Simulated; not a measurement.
Predict the output of the script below (the DFT code, driven from Python).

The script reads `gap.vasp`:
```text
GaP
1.0
   3.84171888    0.00000000    0.00000000
  -1.92085944    3.32702615    0.00000000
   0.00000000    0.00000000    6.33293273
Ga P
2 2
Direct
   0.66666667    0.33333333    0.50005449
   0.33333333    0.66666667    0.00005449
   0.66666667    0.33333333    0.87394551
   0.33333333    0.66666667    0.37394551
```

`gap_dfpt.py`:
```python
from pathlib import Path

import dft as az
from ase.io import read
import numpy as np


def main() -> None:
    atoms = read('gap.vasp', format='vasp')
    gap = az.Crystal.from_ase(atoms)

    job = (
        gap.calculation()
        .functional('lda')
        .pseudopotentials('paw')
        .basis(31 * az.Ry)
        .occupations(az.OccupationsMethod.FIXED)
        .kpoints(6, 6, 4)
        .phonons('dfpt', dielectric=True, lo_to_directions=[(1, 1, 1)])
    )
    result = job.run(runs_dir='runs')
    ph = result.phonons

    print('Gamma modes (1/cm):', ' '.join(f'{w:.1f}' for w in ph.gamma_omega_inv_cm))
    print('in meV:', ' '.join(f'{w * 0.1239842:.2f}' for w in ph.gamma_omega_inv_cm))
    field = result.phonons_dielectric
    print('eps_inf diagonal:', np.round(np.diag(field.eps_inf), 3))
    for site, z in zip(result.lattice.sites, field.zstar_e):
        print(f'Born charge {site.symbol:2s}', np.round(np.diag(z), 3) + 0.0)
    rows = (Path(result.output_folder) / 'results' / 'optical_modes.tsv').read_text().splitlines()
    for line in rows:
        if not line.startswith('#'):
            print('  '.join(f'{float(v):.3f}' for v in line.split()[:8]))


if __name__ == '__main__':
    main()
```

Running `python gap_dfpt.py` prints:
```text
DeckWarning: phonons.dielectric: true without phonons.rigid_motions: the static dielectric tensor ε⁰ will be withheld (ε∞, Z* and the rows of modes are given); for a crystal or a slab, whose only rigid motions are the translations, set phonons.rigid_motions: translations
RunWarning: field response: ε∞ stands inside a basis, on 14×14×8 points; the force constants stand on the 6×6×4 k-mesh, whose period is 8.51 times the interband length at k = (0.0000, 0.0000, 0.0000), direct gap 1.193 eV, under 14: take them and everything formed from them as unconverged, and compare with a denser kpoints.mp_grid
Gamma modes (1/cm): 0.0 0.0 0.0 78.0 78.0 225.9 340.4 340.4 348.0 351.6 351.6 358.0
in meV: 0.00 0.00 0.00 9.67 9.67 28.01 42.21 42.21 43.15 43.59 43.59 44.39
eps_inf diagonal: [10.473 10.473 10.889]
Born charge Ga [1.984 1.984 2.155]
Born charge Ga [1.984 1.984 2.155]
Born charge P  [-1.984 -1.984 -2.155]
Born charge P  [-1.984 -1.984 -2.155]
0.000  0.000  0.000  78.029  2.000  0.000  0.000  0.000
0.000  0.000  0.000  225.933  1.000  0.000  0.000  0.000
0.000  0.000  0.000  340.443  2.000  0.000  0.000  0.000
0.000  0.000  0.000  348.005  1.000  9.989  0.000  -0.000
0.000  0.000  0.000  351.577  2.000  16.934  0.367  0.000
0.000  0.000  0.000  358.040  1.000  0.000  0.000  0.000
0.478  0.829  0.290  78.029  2.000  0.000  0.000  -0.000
0.478  0.829  0.290  225.933  1.000  0.000  0.000  0.000
0.478  0.829  0.290  340.443  2.000  0.000  0.000  -0.000
0.478  0.829  0.290  348.322  1.000  9.867  0.007  0.013
0.478  0.829  0.290  351.577  1.000  8.467  0.275  -0.159
0.478  0.829  0.290  358.040  1.000  0.000  0.000  -0.000
0.478  0.829  0.290  380.708  1.000  8.589  0.084  0.146
```
(Warnings from the package without file and line.)

Notes:
- The cell isn't relaxed first, so the values belong to this volume.
- The mesh doesn't settle the field response to the digits printed.
- This cell is a computed structure, which may not be the phase found in nature.
- The structure is taken as given; imaginary modes can come from an unrelaxed or unstable start.
- Timing: 7.8 min on 1 thread of Arm Neoverse N1 (shared host), peak memory 1.6 GiB.

(Lines on the test bed's own set-up are left out of the output.)
